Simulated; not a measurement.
The calculation used an electronic-structure code, DFT PBE, scalar-relativistic, plane waves, PAW. Settings: cutoff 420 eV, Γ-centred meshes no coarser than 0.19 Å⁻¹ for metals and 0.3 Å⁻¹ for insulators (2π included), Gaussian smearing.

All energies are static (0 K, no zero-point motion). Only the structures computed here compete, so a lower one can exist. For metals, differences of a few meV/atom aren't resolved. Weakly bound directions are ill-defined at this level, which has no dispersion term (SnCl2 Pnma, SnCl2 R-3m). No run is spin-polarised.

5 distinct structures were compared, and only named types are asked about.

Q: Which is lower for SnCl₂, the cadmium chloride or the cubic Laves (C15) structure, and by how much?

A: The cadmium chloride structure, by 1159 meV/atom. It takes 34.7 Å³/atom against 25.5.

Q: Which is lower for SnCl₂, the cubic Laves (C15) or the cotunnite structure, and by how much?

A: The cotunnite structure, by 1185 meV/atom. It takes 30.7 Å³/atom against 25.5.

Q: Which is lower for SnCl₂, the cadmium chloride or the cotunnite structure, and by how much?

A: The cotunnite structure, by 26 meV/atom. It takes 30.7 Å³/atom against 34.7.

Wall-clock times, where recorded: PBE relaxation (2 atoms), 20 s on one thread; PBE cell relaxation (7 runs, 2 to 24 atoms), 8.3 to 86 s each on 1 to 4 threads. They ran on various AMD EPYC, Arm Neoverse and Intel Xeon processors (where recorded). Each time covers all that its run computed. Some hosts were shared, and the program was a development build.
